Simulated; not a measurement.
# Nb₂N: a line through a two-coordinate scan, part 2 of 2

How does the energy of Nb₂N (P-3m1, No. 164; 3 atoms in the cell) vary with lattice constant c, at lattice constant a (and b) = 3.223 Å?

DFT PBEsol, scalar-relativistic, plane waves, PAW. Earlier steps stand in the parts before.

## (9) Grid point (3.223 Å, 4.92 Å)

Contents of input.yaml:

```yaml
crystal:
  lattice:
    - [3.2232, 0.0, 0.0]
    - [-1.6116, 2.7913730815, 0.0]
    - [0.0, 0.0, 4.9193]
  atoms:
    - { symbol: Nb, position: [0.6666666667, 0.3333333333, 0.2538753011] }
    - { symbol: Nb, position: [0.3333333333, 0.6666666667, 0.7461246989] }
    - { symbol: "N", position: [0.0, 0.0, 0.5] }
basis:
  ecutwfc: 520.0
kpoints:
  mp_grid: { grid: [15, 15, 8] }
hamiltonian:
  xc: pbesol
  pseudopotentials: { kind: paw, paw: { folder: soft_1 } }
scf:
  occupations: { method: gaussian, width: 0.15 }
output:
  forces: true
  stress: true
  eigenvalues: true
```

Started as:

```sh
dft run input.yaml --threads 2 --pin off --max-ram 4096MiB --backend cpu --events-out ev --progress --plain --runs-dir out
```

Standard output, cut to the lines that bear on the results:

```text
[...]
SCF converged after 8 iterations
Free energy (F): -9371.994415 eV
[...]
E sigma→0 (E₀):  -9371.987296 eV
Entropy (-TS):   -0.014237 eV (-4.746 meV/atom)
Fermi energy:    16.670034 eV
[...]
--- Forces (eV/Å), atoms counted from 1 ---
  atom   1  Nb     0.00000000    -0.00000000     0.73487929
  atom   2  Nb    -0.00000000     0.00000000    -0.73487929
  atom   3  N     -0.00000000     0.00000000     0.00000000
[...]
--- Stress (GPa, compression-positive) ---
      -21.570285       0.000000      -0.000000
        0.000000     -21.570285       0.000000
       -0.000000       0.000000     -19.468648
  P = ⅓ Tr σ = -20.8697 GPa (-208.697 kbar)
--- Band table (eV; the first three rows and the last of 192) ---
  k-point 0: bands = ["-38.8243", "-38.6865", "-15.3261", "-14.6857", "-14.6857", "-14.5596", "-14.5596", "-14.3962", "0.7280", "9.7281", "11.1706", "11.1706", "13.3878", "16.3497", "16.3497", "16.3808", "16.7291", "16.7291", "17.3853", "17.8267"]
[...]
```

Wall time 6.1 s (2 threads of Arm Neoverse V1, shared host); peak memory 0.43 GiB.

Energy on the map's scale: 94 meV/atom.

## (10) Changed: ecutrho_ratio 8, ecutwfc left out

input.yaml: that of step 9 with these lines changed.

```diff
@@ -10,3 +10,3 @@
 basis:
-  ecutwfc: 520.0
+  ecutrho_ratio: 8
 kpoints:
@@ -20,3 +20,3 @@
   forces: true
+  eigenvalues: true
   stress: true
-  eigenvalues: true
```

Started as:

```sh
dft run input.yaml --threads 2 --pin off --max-ram 4096MiB --backend cpu --events-out ev --progress --plain --runs-dir out
```

Standard output, cut to the lines that bear on the results:

```text
Warning: <dir> the record states the generating functional pbe (its physics header spells it `PBE`), which answers neither for hamiltonian.xc's functional nor for the pbesol family's — results may be inconsistent (PPs are generated against a specific XC)
[...]
Warning: RAYON_NUM_THREADS=2 ignored (pool sized by the plan → 2); use --threads N
[...]
[... 4 set-up lines as earlier in the session ...]
[...]
Crystal: 3 atoms, lattice volume = 44.260 Å³
Basis set: ecut = 420 eV, 881 PW (Γ), exchange–correlation on 64×64×96 points (8 copies of the dense FFT grid, shifted against one another)
Bands: 20, of which v1, the nominal top of the filled ones, is band 16 counted from 1 (15 counted from 0)
[... 2 set-up lines as earlier in the session ...]
k-points: 192 of 1800
[...]
SCF iter   1: F=—  HF=-9373.320798 eV  |F-HF|=—  |Δ(HF+E_count)|=         —  Δρ=7.55e-2  dr2=4.09e0  ethr=3.10e-3  ⟨swp⟩=5.0  Hψ=15298  notcnv=0
[...]
SCF iter   8: F=-9371.991663 eV  HF=-9371.991663 eV  |F-HF|=5.22e-9  |Δ(HF+E_count)|=   7.47e-8  Δρ=4.49e-6  dr2=1.12e-8  ethr=3.23e-10  ⟨swp⟩=6.1  Hψ=16014  notcnv=0
[...]
SCF converged after 8 iterations
Free energy (F): -9371.991663 eV
[...]
E sigma→0 (E₀):  -9371.984545 eV
Entropy (-TS):   -0.014237 eV (-4.746 meV/atom)
Fermi energy:    16.669988 eV
[...]
--- Forces (eV/Å), atoms counted from 1 ---
  atom   1  Nb     0.00000000    -0.00000000     0.73503113
  atom   2  Nb    -0.00000000     0.00000000    -0.73503113
  atom   3  N     -0.00000000     0.00000000     0.00000000
[...]
--- Stress (GPa, compression-positive) ---
      -21.565399       0.000000      -0.000000
        0.000000     -21.565399       0.000000
       -0.000000       0.000000     -19.464913
  P = ⅓ Tr σ = -20.8652 GPa (-208.652 kbar)
--- Band table (eV; the first three rows and the last of 192) ---
  k-point 0: bands = ["-38.8239", "-38.6861", "-15.3260", "-14.6856", "-14.6856", "-14.5595", "-14.5595", "-14.3961", "0.7277", "9.7281", "11.1706", "11.1706", "13.3879", "16.3496", "16.3496", "16.3807", "16.7291", "16.7291", "17.3851", "17.8266"]
[...]
```

Run time: 4.7 s. Hardware: 2 threads of Arm Neoverse V1, shared host; peak memory 0.43 GiB.

```
    run     ending  energy change  pressure (GPa)  gap (eV)  force (eV/Å)  cycles   time
 step 9  converged              0           -20.9      0.00          0.73       8  6.1 s
variant  converged  +0.9 meV/atom           -20.9      0.00          0.74       8  4.7 s
```

Changing the numerical grids and cutoff moves the energy by +0.9 meV/atom.

## (11) The run at (3.223 Å, 4.98 Å)

input.yaml: that of step 9 with these lines changed.

```diff
@@ -4,3 +4,3 @@
     - [-1.6116, 2.7913730815, 0.0]
-    - [0.0, 0.0, 4.9193]
+    - [0.0, 0.0, 4.9793]
   atoms:
@@ -22 +22,5 @@
   eigenvalues: true
+  write_density: true
+  write_potential: true
+  elf: true
+  volumetric_format: npy
```

Started as:

```sh
dft run input.yaml --threads 2 --pin off --max-ram 4096MiB --backend cpu --events-out ev --progress --plain --runs-dir out
```

Standard output, cut to the lines that bear on the results:

```text
Warning: <dir> the record states the generating functional pbe (its physics header spells it `PBE`), which answers neither for hamiltonian.xc's functional nor for the pbesol family's — results may be inconsistent (PPs are generated against a specific XC)
[...]
Warning: RAYON_NUM_THREADS=2 ignored (pool sized by the plan → 2); use --threads N
[...]
[... 4 set-up lines as earlier in the session ...]
[...]
Crystal: 3 atoms, lattice volume = 44.800 Å³
Basis set: ecut = 520 eV, 1177 PW (Γ), exchange–correlation on 48×48×80 points (8 copies of the dense FFT grid, shifted against one another)
Bands: 20, of which v1, the nominal top of the filled ones, is band 16 counted from 1 (15 counted from 0)
[... 1 set-up line as earlier in the session ...]
Space group: P-3m1 (ITA 164), of the structure as read, at distance tolerance 3.6e-5 Å
k-points: 192 of 1800
[...]
SCF iter   1: F=—  HF=-9373.290628 eV  |F-HF|=—  |Δ(HF+E_count)|=         —  Δρ=7.54e-2  dr2=4.23e0  ethr=3.10e-3  ⟨swp⟩=5.0  Hψ=15327  notcnv=0
[...]
SCF iter   8: F=-9371.922508 eV  HF=-9371.922508 eV  |F-HF|=6.30e-9  |Δ(HF+E_count)|=   8.51e-8  Δρ=4.86e-6  dr2=1.34e-8  ethr=3.23e-10  ⟨swp⟩=9.8  Hψ=24953  notcnv=0
[...]
SCF converged after 8 iterations
Free energy (F): -9371.922508 eV
[...]
E sigma→0 (E₀):  -9371.915261 eV
Entropy (-TS):   -0.014495 eV (-4.832 meV/atom)
Fermi energy:    16.446440 eV
[...]
--- Forces (eV/Å), atoms counted from 1 ---
  atom   1  Nb    -0.00000000    -0.00000000     0.77222910
  atom   2  Nb    -0.00000000     0.00000000    -0.77222910
  atom   3  N     -0.00000000    -0.00000000     0.00000000
[...]
--- Stress (GPa, compression-positive) ---
      -22.847367       0.000000      -0.000000
        0.000000     -22.847367      -0.000000
       -0.000000      -0.000000     -23.167290
  P = ⅓ Tr σ = -22.9540 GPa (-229.540 kbar)
--- Band table (eV; the first three rows and the last of 192) ---
  k-point 0: bands = ["-39.0798", "-38.9547", "-15.5539", "-14.9341", "-14.9341", "-14.8200", "-14.8200", "-14.6796", "0.5298", "9.5482", "11.0341", "11.0341", "13.1316", "16.0505", "16.1291", "16.1291", "16.5427", "16.5427", "17.1421", "17.5668"]
[...]
```

Wall time 8.1 s (2 threads of Arm Neoverse V1, shared host); peak memory 0.44 GiB.

Density in a lattice plane of the grid's cell (edges 3.22 and 4.98 Å, at 0.000 of the third edge), which holds N.

Values in e/Å³, 12 rows by 8 columns:
```
0.12 0.13 0.17 0.23 0.27 0.23 0.17 0.13
0.14 0.15 0.21 0.38 0.51 0.38 0.21 0.15
0.23 0.22 0.27 0.53 0.77 0.53 0.27 0.22
0.74 0.56 0.36 0.42 0.54 0.42 0.36 0.56
2.70 1.74 0.61 0.31 0.28 0.31 0.61 1.74
3.32 2.80 0.80 0.30 0.23 0.30 0.80 2.80
2.70 1.74 0.61 0.31 0.28 0.31 0.61 1.74
0.74 0.56 0.36 0.42 0.54 0.42 0.36 0.56
0.23 0.22 0.27 0.53 0.77 0.53 0.27 0.22
0.14 0.15 0.21 0.38 0.51 0.38 0.21 0.15
0.12 0.13 0.17 0.23 0.27 0.23 0.17 0.13
0.12 0.13 0.16 0.20 0.21 0.20 0.16 0.13
```
Columns run along the first of these edges and rows up along the second, over one cell in 8 and 12 even steps from the bottom left corner. Atoms in the plane (fractional): N at (0.00, 0.50).

ELF in the same plane.

Values, 12 rows by 8 columns:
```
0.36 0.34 0.28 0.22 0.21 0.22 0.28 0.34
0.26 0.22 0.16 0.20 0.26 0.20 0.16 0.22
0.35 0.25 0.14 0.26 0.39 0.26 0.14 0.25
0.73 0.62 0.24 0.18 0.26 0.18 0.24 0.62
0.60 0.77 0.59 0.20 0.15 0.20 0.59 0.77
0.05 0.63 0.72 0.32 0.20 0.32 0.72 0.63
0.60 0.77 0.59 0.20 0.15 0.20 0.59 0.77
0.73 0.62 0.24 0.18 0.26 0.18 0.24 0.62
0.35 0.25 0.14 0.26 0.39 0.26 0.14 0.25
0.26 0.22 0.16 0.20 0.26 0.20 0.16 0.22
0.36 0.34 0.28 0.22 0.21 0.22 0.28 0.34
0.41 0.42 0.42 0.38 0.35 0.38 0.42 0.42
```
Columns run along the first of these edges and rows up along the second, over one cell in 8 and 12 even steps from the bottom left corner. Atoms in the plane (fractional): N at (0.00, 0.50).

Both are smooth fields of the valence electrons: close to the nuclei they are not physical.

Outside the cores ELF peaks at 0.80 in the shell around N, 0.6 Å from N; 0.71 between the atoms, 1.9 Å from Nb.

That is 118 meV/atom from the zero.

## (12) Grid point (3.223 Å, 5.04 Å)

input.yaml: that of step 11 with these lines changed.

```diff
@@ -4,3 +4,3 @@
     - [-1.6116, 2.7913730815, 0.0]
-    - [0.0, 0.0, 4.9793]
+    - [0.0, 0.0, 5.0393]
   atoms:
@@ -22,5 +22 @@
   eigenvalues: true
-  write_density: true
-  write_potential: true
-  elf: true
-  volumetric_format: npy
```

Started as:

```sh
dft run input.yaml --threads 2 --pin off --max-ram 4096MiB --backend cpu --events-out ev --progress --plain --runs-dir out
```

Standard output, cut to the lines that bear on the results:

```text
Warning: <dir> the record states the generating functional pbe (its physics header spells it `PBE`), which answers neither for hamiltonian.xc's functional nor for the pbesol family's — results may be inconsistent (PPs are generated against a specific XC)
[...]
Warning: RAYON_NUM_THREADS=2 ignored (pool sized by the plan → 2); use --threads N
[...]
[... 4 set-up lines as earlier in the session ...]
[...]
Crystal: 3 atoms, lattice volume = 45.339 Å³
Basis set: ecut = 520 eV, 1201 PW (Γ), exchange–correlation on 48×48×80 points (8 copies of the dense FFT grid, shifted against one another)
Bands: 20, of which v1, the nominal top of the filled ones, is band 16 counted from 1 (15 counted from 0)
[... 2 set-up lines as earlier in the session ...]
k-points: 192 of 1800
[...]
SCF iter   1: F=—  HF=-9373.246306 eV  |F-HF|=—  |Δ(HF+E_count)|=         —  Δρ=7.54e-2  dr2=4.37e0  ethr=3.10e-3  ⟨swp⟩=5.0  Hψ=15258  notcnv=0
[...]
SCF iter   8: F=-9371.838618 eV  HF=-9371.838618 eV  |F-HF|=7.25e-9  |Δ(HF+E_count)|=   9.07e-8  Δρ=5.19e-6  dr2=1.54e-8  ethr=3.23e-10  ⟨swp⟩=6.1  Hψ=16087  notcnv=0
[...]
SCF converged after 8 iterations
Free energy (F): -9371.838618 eV
[...]
E sigma→0 (E₀):  -9371.831108 eV
Entropy (-TS):   -0.015020 eV (-5.007 meV/atom)
Fermi energy:    16.225666 eV
[...]
--- Forces (eV/Å), atoms counted from 1 ---
  atom   1  Nb     0.00000000    -0.00000000     0.81231858
  atom   2  Nb    -0.00000000     0.00000000    -0.81231858
  atom   3  N     -0.00000000     0.00000000     0.00000000
[...]
--- Stress (GPa, compression-positive) ---
      -24.019158       0.000000      -0.000000
        0.000000     -24.019158       0.000000
       -0.000000       0.000000     -26.579274
  P = ⅓ Tr σ = -24.8725 GPa (-248.725 kbar)
--- Band table (eV; the first three rows and the last of 192) ---
  k-point 0: bands = ["-39.3306", "-39.2169", "-15.7784", "-15.1779", "-15.1779", "-15.0747", "-15.0747", "-14.9570", "0.3373", "9.3725", "10.9025", "10.9025", "12.8817", "15.7302", "15.9096", "15.9096", "16.3628", "16.3628", "16.9004", "17.3118"]
[...]
```

Run time: 6.1 s. Hardware: 2 threads of Arm Neoverse V1, shared host; peak memory 0.44 GiB.

On the map this point reads 146 meV/atom.

## (13) The line in numbers

This closing draws on all 2 parts.

| lattice constant c (Å) | step | energy (meV/atom) | slope (meV/atom per Å) | pressure (GPa) | largest force on an atom (eV/Å) |
| --- | --- | --- | --- | --- | --- |
| 4.56 | 3 | 53 | −183 | −4.4 | 0.616 |
| 4.62 | 4 | 46 | −73 | −7.7 | 0.627 |
| 4.68 | 5 | 44 | 30 | −10.7 | 0.641 |
| 4.74 | 6 | 49 | 124 | −13.5 | 0.658 |
| 4.80 | 7 | 59 | 210 | −16.2 | 0.677 |
| 4.86 | 8 | 74 | 290 | −18.6 | 0.702 |
| 4.92 | 9 | 94 | 364 | −20.9 | 0.735 |
| 4.98 | 11 | 118 | 434 | −23.0 | 0.772 |
| 5.04 | 12 | 146 | 498 | −24.9 | 0.812 |

Energies count from the relaxed crystal. Slopes come from the forces (and the stress, where the cell changes), not from differences of energies.

```
                                                                 run        outcome
step 10, run with ecutrho_ratio 8, ecutwfc left out (against step 9)  +0.9 meV/atom
```

What this shows: The lowest point computed on the line is at 4.68 Å, 44 meV/atom from the zero. A fit to energies and slopes at the lowest point and its two neighbours puts the minimum at 4.662 Å, with a curvature of about 1700 meV/atom per Å². The highest point computed, at 5.04 Å, lies 101 meV/atom above the lowest. This is one cut through a surface in two coordinates; the map's lowest point lies off it. Spin polarisation is off in the runs that give these values; a magnetic solution could lie lower.
